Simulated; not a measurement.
**How much do the gradients of IF7 depend on the method?**

Cell: a Materials Project structure (computed, not necessarily an observed phase), atoms as given.

Space group Aea2 (No. 41); a = 8.9071, b = 8.5662, c = 6.0269 Å.

| site | Wyckoff | site symmetry | x | y | z |
| --- | --- | --- | --- | --- | --- |
| I | 4a | ..2 | 0.0000 | 0.0000 | 0.6332 |
| F3 | 8b | 1 | 0.8912 | 0.1756 | 0.7249 |
| F4 | 8b | 1 | 0.4040 | 0.9175 | 0.8822 |
| F6 | 8b | 1 | 0.3374 | 0.1281 | 0.1404 |
| F11 | 4a | ..2 | 0.0000 | 0.0000 | 0.9435 |

One atom of each set is listed; the run and its k-mesh use a cell of 16 atoms with edges of 8.91, 5.24, 5.24 Å.

First run. The numbers come from a DFT calculation (PBE, plane waves and PAW, scalar-relativistic, 420 eV cutoff, Γ-centred 3×4×4 k-points, Fermi–Dirac smearing 0.02 eV).

| site | V_zz (10²¹ V/m²) | η |
| --- | --- | --- |
| I | 5.53 | 0.12 |
| F3 | 24.7 | 0.27 |
| F4 | 25.0 | 0.28 |
| F6 | 24.2 | 0.11 |
| F11 | 24.8 | 0.28 |

Second run. The same atoms and settings, except that spin–orbit coupling is included (fully relativistic PAW files).

Problem. What does the second run give?

Solution. 

```tsv
site	V_zz	η	change of V_zz
I	5.53	0.12	0.00
F3	24.8	0.27	+0.04
F4	25.0	0.28	+0.04
F6	24.2	0.11	+0.05
F11	24.8	0.28	+0.04
```

The largest change of V_zz is on F6, by 0.05.

For the first run: At this cell the PBE pressure is 6 GPa, so with PBE the cell would grow if it were relaxed. The entry's cell may itself be off. The largest force is 0.9 eV/Å, so the atoms aren't at the calculated equilibrium and relaxing them would move these values.
For the second run: At this cell the PBE pressure is 7 GPa, so with PBE the cell would grow if it were relaxed. The entry's cell may itself be off. The largest force is 0.9 eV/Å, so the atoms aren't at the calculated equilibrium and relaxing them would move these values.

Timing: of two timed runs behind this (inputs of 16 atoms), the shorter took 53 s of wall time and the longer 7.8 min, on one thread of Arm Neoverse V1. Launch command: `dft run input.yaml --threads 1 --pin off --max-ram 2560MiB --backend cpu --events-out ev --progress --plain --runs-dir out`. The hosts were shared, so the times are rough. The program was a development build.
